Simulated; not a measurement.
# Rb2TiCl6: reading a single point

```
Ti Rb Cl
1.0
     0.00000    4.98005    4.98005
     4.98005    0.00000    4.98005
     4.98005    4.98005    0.00000
Ti Rb Cl
1 2 6
Direct
  0.00000 0.00000 0.00000
  0.25000 0.25000 0.25000
  0.75000 0.75000 0.75000
  0.76500 0.23500 0.23500
  0.23500 0.76500 0.23500
  0.23500 0.76500 0.76500
  0.76500 0.23500 0.76500
  0.23500 0.23500 0.76500
  0.76500 0.76500 0.23500
```

Level: PBE, no spin polarisation; 420 eV; 5×5×5 Γ-centred mesh; fermi-dirac occupations (width 0.1 eV); the program, fixed geometry.

(1) Where is the largest force?

(2) Metal or insulator? Give the gap.

(3) Give the Bader charges.

(4) Which orbitals make up the band edges?

(5) What do density and ELF say about some of the short contacts?

Origin: a database entry at a rescaled volume.

Answers

(1) The largest is on Cl4 (and as large on other atoms): 0.18 eV/Å, components (0.18, 0.00, 0.00). It makes 180° with the line to a nearest neighbour, Ti1 at 2.34 Å, pointing away from it.

(2) The gap is 2.17 eV, indirect (the least direct gap found is 2.19 eV).

(3) Bader charges in e: Rb +0.87, Ti +2.01, Cl -0.63. In the mean Ti gives up most and Cl takes most.

(4) Within 0.7 eV of the edges, the states project mainly on Cl p (98 %) below the gap and on Ti d (80 %) and Cl p (18 %) above it.

(5) Ti–Cl at 2.34 Å: least valence density 0.51 e/Å³ and ELF 0.25 there. Rb–Cl at 3.52 Å: least valence density 0.05 e/Å³ and ELF 0.02 there, a closed-shell (ionic or weak) contact. These are pseudo-fields; inside the PAW spheres they differ from the all-electron ones.

The run behind this (9 atoms in its input) took 50 s on one thread (processor not recorded). The program was a development build.
